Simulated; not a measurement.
A one-shot G0W0 calculation of a 3-atom cell of ZrO2 started from a crystallographic database with the program, at the level G0W0@LDA with 123 empty bands, a screening cutoff of 140 eV and a 4×4×4 mesh. The geometry is the r2SCAN minimum.

```yaml
crystal:
  lattice:
    - [0.0, 2.5447136197, 2.5447136197]
    - [2.5447136197, 0.0, 2.5447136197]
    - [2.5447136197, 2.5447136197, 0.0]
  atoms:
    - { symbol: Zr, position: [0.0, 0.0, 0.0] }
    - { symbol: O, position: [0.25, 0.25, 0.25] }
    - { symbol: O, position: [0.75, 0.75, 0.75] }
kpoints:
  mp_grid: { grid: [4, 4, 4] }
hamiltonian:
  xc: lda
scf:
  occupations: { method: fixed }
gw:
  n_empty_bands: 123
  ecut_chi: 140
  qp_bands: [v2, c2]
  qp_kpoints: band_edges
  screening: { model: contour_deformation }
```

In the abridged output below, numbers in square brackets stand for lines, or ends of lines, that were taken out.
```
Pseudopotential: Zr, paw, valence charge 12, recommended cutoff 420 eV (normal)
Pseudopotential: O, paw, valence charge 6, recommended cutoff 420 eV (normal)
Functional definition: SPW92
  exchange = slater_x
  correlation = pw_c
Crystal: 3 atoms, lattice volume = 32.957 Å³
Basis set: ecut = 420 eV, 645 PW (Γ)
Bands: 16, of which v1, the nominal top of the filled ones, is band 12 counted from 1 (11 counted from 0)
[1]
SCF 1 converged in 6 iterations: F = -5193.512989 eV  dr2 = 2.86e-9
SCF converged after 6 iterations
Free energy (F): -5193.512989 eV
Fermi energy:    11.790589 eV
--- Band table (eV; the first three rows and the last of 8) ---
  k-point 0: bands = […, 6.5092, 6.5092, 6.5092, 11.2474, 11.2474, 11.2474, 15.0387, 15.0387, 18.1664, 21.1872]
  k-point 1: bands = […, 7.0312, 7.0312, 7.9354, 10.1335, 10.4618, 10.4618, 15.7567, 15.7567, 18.5227, 20.5214]
  k-point 2: bands = […, 7.5215, 7.5215, 9.2222, 9.2822, 10.1331, 10.1331, 15.6957, 15.6957, 17.9144, 20.2664]
  k-point 7: bands = […, 6.9618, 7.0581, 9.3901, 9.3901, 10.4043, 11.5871, 16.1320, 16.2836, 18.0996, 18.0996]
--- G₀W₀: contour deformation, 6 samples at zero and on the imaginary axis and 1 off it, 64 q-points, 123 empty bands' worth ---
    ik  band        ε_KS         Σx   Σc(E_QP)       V_xc       Z   E_QP_lin       E_QP  E_QP is
     0    11     11.2474   -26.0786     4.5053   -21.1763  0.7554    10.8484    10.8503  root
     0    12     11.2474   -26.0786     4.5053   -21.1763  0.7554    10.8484    10.8503  root
     0    13     15.0387   -10.3139    -5.6438   -17.2143  0.7999    16.3142    16.2953  root
     0    14     15.0387  [2]
     1    11     10.4618   -24.9027     4.2963   -20.1948  0.7540    10.0480    10.0503  root
     1    12     10.4618   -24.9027     4.2963   -20.1948  0.7540    10.0480    10.0503  root
     1    13     15.7567   -11.7200    -5.4998   -18.4938  0.7871    17.0520    17.0306  root
     1    14     15.7567  [3]
     2    11     10.1331   -25.8752     4.7585   -20.6435  0.7466     9.6565     9.6599  root
     2    12     10.1331   -25.8752     4.7585   -20.6435  0.7466     9.6565     9.6599  root
     2    13     15.6957  [4]
     2    14     15.6957   -10.8039    -5.8211   -17.9322  0.7917    17.0257    17.0027  root
     3    11     11.2129   -26.3769     4.5287   -21.4704  0.7544    10.8333    10.8351  root
     3    12     11.2129   -26.3769     4.5287   -21.4704  0.7544    10.8333    10.8351  root
     3    13     15.6716   -10.4340    -5.9803   -17.7235  0.7911    17.0047    16.9808  root
     3    14     15.8844  [5]
     4    11     10.5689   -25.6976     4.5107   -20.7773  0.7513    10.1570    10.1593  root
     4    12     10.6294   -25.6008     4.4285   -20.7802  0.7526    10.2352    10.2373  root
     4    13     15.8525   -11.7879    -5.2193   -18.2324  0.7876    17.0967    17.0777  root
     4    14     16.1197   -10.8841    -6.0741   -18.2924  0.7838    17.4810    17.4540  root
     5    11      9.7895   -25.4040     4.6825   -20.2514  0.7444     9.3158     9.3194  root
     5    12     11.1863   -26.3752     4.4814   -21.5320  0.7546    10.8229    10.8245  root
     5    13     15.4947   -10.7572    -5.5051   -17.5084  0.7966    16.7597    16.7407  root
     5    14     16.4029  [6]
     6    11     10.2710   -25.3658     4.3787   -20.6252  0.7492     9.9074     9.9092  root
     6    12     11.7906   -26.6146     4.4517   -21.8349  0.7572    11.4614    11.4626  root
     6    13     15.4508   -11.1255    -5.0839   -17.3828  0.7940    16.6401    16.6242  root
     6    14     16.4503  [7]
     7    11     10.4043   -25.3816     4.3156   -20.7201  0.7507    10.0568    10.0584  root
     7    12     11.5871  [8]
     7    13     16.1320  [9]
     7    14     16.2836   -10.8499    -6.1631   -18.3499  0.7803    17.6491    17.6206  root
```

The points are ik 0 = (0, 0, 0) (Γ), ik 1 = (0, 0, 1/4), ik 2 = (0, 0, -1/2), ik 3 = (0, 1/4, 1/4), ik 4 = (0, 1/4, -1/2), ik 5 = (0, 1/4, -1/4), ik 6 = (0, -1/2, -1/2), ik 7 = (1/4, -1/2, -1/4); band 12 is the last filled one.

Q: Fill in the blanks. They hold quasiparticle rows, the symmetry found.

A:
```
[1]
Symmetry: 48 space group operations
Space group: Fm-3m (ITA 225)
[2]
     0    14     15.0387   -10.3139    -5.6438   -17.2143  0.7999    16.3142    16.2953  root
[3]
     1    14     15.7567   -11.7200    -5.4998   -18.4938  0.7871    17.0520    17.0306  root
[4]
     2    13     15.6957   -10.8039    -5.8211   -17.9322  0.7917    17.0257    17.0027  root
[5]
     3    14     15.8844   -11.9748    -5.3485   -18.5752  0.7852    17.1569    17.1363  root
[6]
     5    14     16.4029   -12.2227    -5.6669   -19.1945  0.7758    17.7341    17.7078  root
[7]
     6    14     16.4503   -10.7088    -6.4504   -18.5280  0.7765    17.8514    17.8192  root
[8]
     7    12     11.5871   -26.4579     4.4871   -21.6204  0.7562    11.2352    11.2367  root
[9]
     7    13     16.1320   -12.2047    -5.1873   -18.6227  0.7815    17.3830    17.3627  root
```
The trailing digits, and the zero of the energies, depend on the potentials and thresholds.

Command: `dft run input.yaml --threads 2 --pin off --max-ram 3686MiB --backend cpu --events-out ev --progress --plain --runs-dir out`. Wall time 6.2 s on 2 threads of Arm Neoverse V2 (shared host), load about 0.4 per core; peak host memory 0.3 GiB.

Calculated for a static, non-magnetic cell.
